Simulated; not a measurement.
# NbPd2 under changes of volume

One of the cells (15.734 Å³/atom); the others are scaled copies at fixed shape and fractional positions:

```xyz
3
Lattice="-1.4176 1.9723 4.2205 1.4176 -1.9723 4.2205 1.4176 1.9723 -4.2205" Properties=species:S:1:pos:R:3 pbc="T T T"
Pd    0.0000    0.0000    2.8144
Pd    0.0000    0.0000    5.6265
Nb    0.0000    0.0000    0.0000
```

The cell comes from a database or a generator and needn't be the stable form of this composition.

- Program: an electronic-structure code
- Functional: r2SCAN
- Potentials or basis: all-electron LAPW, scalar-relativistic
- Cutoff: 237 eV (chosen from the basis error)
- Basis error allowed: 0.002 eV/atom
- k mesh: 11 × 11 × 11
- Occupations: fermi-dirac, width 0.05 eV
- Spin: no spin polarisation

```csv
volume (Å³/atom),energy over the lowest point (meV/atom),pressure (GPa),largest force (eV/Å)
14.790,28.04,12.5,0.030
15.104,9.04,7.0,0.010
15.419,0.07,2.2,0.009
15.734,0.00,-2.0,0.028
16.048,7.85,-5.8,0.046
16.363,22.72,-9.2,0.063
16.678,?,?,?
```

Q: What does the run at 16.678 Å³/atom give?

A: Energy over the lowest point 43.84 meV/atom; pressure -12.2 GPa; largest force 0.080 eV/Å.

Worked out: A Birch-Murnaghan fit of order 3 (a polynomial in V^(-2/3)) to the other rows has its minimum at 15.58 Å³/atom with B0 = V·E''(V) = 211 GPa and B' = 5.0 at fixed shape and positions, which overstates the stiffness. It gives 43.82 meV/atom at 16.678 Å³/atom, against the run's 43.84, and -dE/dV = -12.2 GPa, against -12.2.

Energies are extrapolated to zero smearing.

The runs don't all hold the same shells in valence.

Cost: 7 timed runs behind this (r2SCAN single point; inputs of 3 atoms) needed 60 to 79 s of wall time each (median 61 s), on 2 threads of Arm Neoverse V2. Launch command: `dft run input.yaml --threads 2 --pin off --max-ram 8192MiB --backend cpu --events-out ev --progress --plain --runs-dir out`. The hosts were shared with other jobs. The program was a development build.
